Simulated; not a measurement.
All numbers below come from DFT PBE, scalar-relativistic, plane waves, PAW.

Structure of SnIr:

```yaml
crystal:
  lattice:
    - [4.03270, 0.00000, 0.00000]
    - [-2.01635, 3.49242, 0.00000]
    - [0.00000, 0.00000, 5.65938]
  atoms:
    - { symbol: Sn, position: [0.33333, 0.66667, 0.25000] }
    - { symbol: Sn, position: [0.66667, 0.33333, 0.75000] }
    - { symbol: Ir, position: [0.00000, 0.00000, 0.00000] }
    - { symbol: Ir, position: [0.00000, 0.00000, 0.50000] }
```

Plane waves to 420 eV, a k mesh through Γ of 12×12×8 on the computed 4-atom cell and Gaussian smearing (0.10 eV); no spin polarisation.

Levels along Γ–M–K–Γ–A–L–H–A | L–M | H–K, in eV from the Fermi level, sorted by energy at each point. Points in fractions of the primitive reciprocal vectors: Γ (0.000 0.000 0.000), M (0.500 0.000 0.000), K (0.333 0.333 0.000), A (0.000 0.000 0.500), L (0.500 0.000 0.500), H (0.333 0.333 0.500).
```tsv
point	k (1/Å, with 2π)	band 29	band 30	band 31	band 32	band 33	band 34	band 35
Γ	0.000	-0.44	-0.44	2.62	2.73	2.73	4.75	5.03
-	0.129	-0.46	-0.44	2.27	2.59	2.60	4.68	5.12
-	0.257	-0.51	-0.44	1.27	2.23	2.48	4.47	5.31
-	0.386	-0.57	-0.43	0.24	1.67	2.25	4.04	5.15
-	0.514	-0.63	-0.59	-0.42	1.00	1.77	3.53	4.53
-	0.642	-1.13	-0.68	-0.41	0.33	0.95	3.09	4.05
-	0.771	-1.27	-0.71	-0.41	-0.27	-0.05	2.79	3.83
M	0.899	-1.24	-0.85	-0.69	-0.57	-0.40	2.69	3.76
-	0.974	-0.96	-0.85	-0.69	-0.58	-0.41	2.75	3.75
-	1.048	-0.86	-0.68	-0.63	-0.59	-0.42	2.91	3.69
-	1.122	-0.88	-0.70	-0.67	-0.44	-0.18	3.10	3.54
-	1.196	-0.91	-0.79	-0.65	-0.47	0.24	3.23	3.27
-	1.270	-0.90	-0.69	-0.63	-0.50	0.69	2.73	3.40
-	1.345	-0.96	-0.60	-0.54	-0.54	1.16	2.17	3.49
K	1.419	-0.97	-0.57	-0.57	-0.48	1.64	1.64	3.56
-	1.567	-0.95	-0.62	-0.59	-0.51	0.96	2.63	3.68
-	1.716	-1.07	-0.64	-0.47	-0.17	1.07	3.63	3.87
-	1.864	-1.22	-0.63	-0.45	0.48	1.63	4.20	4.55
-	2.012	-0.59	-0.44	-0.27	1.24	2.14	4.73	4.84
-	2.161	-0.53	-0.44	0.94	2.00	2.44	4.70	5.37
-	2.309	-0.47	-0.44	2.14	2.55	2.58	4.68	5.15
Γ	2.458	-0.44	-0.44	2.62	2.73	2.73	4.75	5.03
-	2.537	-0.51	-0.51	2.49	2.82	2.82	4.84	4.85
-	2.616	-0.68	-0.68	2.19	3.08	3.08	4.42	5.05
-	2.696	-0.91	-0.91	1.81	3.45	3.45	3.85	5.33
-	2.775	-1.17	-1.17	1.47	3.21	3.88	3.88	5.65
-	2.854	-1.42	-1.42	1.26	2.58	4.35	4.35	6.00
-	2.933	-1.65	-1.65	1.28	2.00	4.82	4.82	5.70
A	3.013	-1.87	-1.87	1.54	1.54	5.28	5.28	5.28
-	3.141	-1.86	-1.86	1.67	1.67	4.74	4.74	5.09
-	3.270	-1.83	-1.83	1.98	1.98	3.71	3.71	4.65
-	3.398	-1.77	-1.77	1.88	1.88	3.15	3.15	4.13
-	3.527	-1.66	-1.66	0.95	0.95	3.58	3.58	3.62
-	3.655	-1.53	-1.53	0.00	0.00	3.18	3.18	4.15
-	3.784	-1.42	-1.42	-0.77	-0.77	2.88	2.88	4.59
L	3.912	-1.37	-1.37	-1.23	-1.23	2.77	2.77	4.75
-	3.986	-1.34	-1.34	-1.17	-1.17	2.58	2.58	4.98
-	4.061	-1.37	-1.37	-1.00	-1.00	2.17	2.17	5.50
-	4.135	-1.43	-1.43	-0.79	-0.79	1.71	1.71	6.11
-	4.209	-1.51	-1.51	-0.55	-0.55	1.28	1.28	6.48
-	4.283	-1.60	-1.60	-0.30	-0.30	0.89	0.89	6.66
-	4.357	-1.69	-1.69	-0.04	-0.04	0.56	0.56	6.83
H	4.432	-1.76	-1.76	0.16	0.16	0.33	0.33	6.91
-	4.580	-1.53	-1.53	-0.20	-0.20	0.81	0.81	6.43
-	4.728	-1.34	-1.34	-0.15	-0.15	1.39	1.39	5.53
-	4.877	-1.52	-1.52	0.69	0.69	1.95	1.95	4.68
-	5.025	-1.73	-1.73	1.90	1.90	2.35	2.35	4.17
-	5.173	-1.83	-1.83	2.11	2.11	3.33	3.33	4.42
-	5.322	-1.86	-1.86	1.72	1.72	4.60	4.60	5.01
A	5.470	-1.87	-1.87	1.54	1.54	5.28	5.28	5.28
L	5.470	-1.37	-1.37	-1.23	-1.23	2.77	2.77	4.75
-	5.550	-1.35	-1.32	-1.30	-1.12	2.24	3.33	4.46
-	5.629	-1.41	-1.23	-1.17	-1.02	1.73	3.91	4.08
-	5.708	-1.47	-1.16	-0.99	-0.91	1.25	3.67	4.20
-	5.787	-1.49	-1.09	-0.87	-0.81	0.78	3.29	3.93
-	5.867	-1.46	-0.99	-0.81	-0.74	0.34	2.97	3.80
-	5.946	-1.30	-0.83	-0.81	-0.70	-0.08	2.77	3.76
M	6.025	-1.24	-0.85	-0.69	-0.57	-0.40	2.69	3.76
H	6.025	-1.76	-1.76	0.16	0.16	0.33	0.33	6.91
-	6.105	-1.73	-1.55	0.05	0.05	0.45	0.45	6.54
-	6.184	-1.66	-1.30	-0.10	-0.10	0.65	0.65	5.88
-	6.263	-1.55	-1.06	-0.24	-0.24	0.87	0.87	5.21
-	6.343	-1.42	-0.84	-0.36	-0.36	1.11	1.11	4.60
-	6.422	-1.31	-0.66	-0.47	-0.47	1.35	1.35	4.08
-	6.501	-1.09	-0.54	-0.54	-0.53	1.55	1.55	3.70
K	6.580	-0.97	-0.57	-0.57	-0.48	1.64	1.64	3.56
```

Spin-orbit coupling is left out, which matters for the bands of heavy elements.

Cost: 1 run of about 1.1 core-minutes, on Intel Xeon Platinum 8488C (Sapphire Rapids) (shared hosts).